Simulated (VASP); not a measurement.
## TlF under changes of volume

One of the cells (22.583 Å³/atom); the others are scaled copies at fixed shape and fractional positions:

```
CELL_PARAMETERS angstrom
-1.91460 1.91460 3.08027
1.91460 -1.91460 3.08027
1.91460 1.91460 -3.08027
ATOMIC_POSITIONS crystal
Tl 0.00000 0.00000 0.00000
F 0.50000 0.50000 0.00000
```

```yaml
Program: VASP 6.6.1
Functional: PBE
Potentials_or_basis: VASP PAW PBE potentials, release 64 (Tl_d, F)
Cutoff: 520 eV
k_mesh: 10 × 10 × 10
Occupations: fermi-dirac, width 0.05 eV
Spin: no spin polarisation
```

| volume (Å³/atom) | energy over the lowest point (meV/atom) | pressure (GPa) | gap on the mesh (eV) |
| --- | --- | --- | --- |
| 20.811 | 44.13 | 5.2 | 1.82 |
| 21.254 | 30.62 | 4.1 | 1.90 |
| 21.697 | ? | ? | ? |
| 22.583 | 5.94 | 1.5 | 2.11 |
| 23.025 | 2.06 | 0.9 | 2.18 |
| 23.468 | 0.00 | 0.3 | 2.24 |

Problem. What does the run at 21.697 Å³/atom give?

Solution. Energy over the lowest point 19.95 meV/atom; pressure 3.2 GPa; gap on the mesh 1.97 eV.

Worked out: A Birch-Murnaghan fit of order 3 (a polynomial in V^(-2/3)) to the other rows has its minimum at 23.83 Å³/atom, just outside them, with B0 = V·E''(V) = 29 GPa and B' = 5.1 at fixed shape and positions, which overstates the stiffness. It gives 19.95 meV/atom at 21.697 Å³/atom, against the run's 19.95, and -dE/dV = 3.4 GPa, against 3.2. A straight line through the other rows of the gap, of slope 3.5 eV per unit of ln V (its deformation potential), gives 1.97 eV, against the run's 1.97.

Energies are extrapolated to zero smearing.

Caveats: spin-orbit coupling is left out, which as a rule narrows the gap of such compounds by several tenths of an eV.

A mesh can miss the band edges.

Time and hardware: 6 timed runs behind this (PBE equation of state; inputs of 2 atoms) needed 40 to 47 s of wall time each (median 41 s), on one MPI rank of AMD EPYC 9R45 (Zen 5). Launch command: `mpirun -np 1 vasp_std > vasp.out`. The hosts were shared with other jobs, which can slow a run.
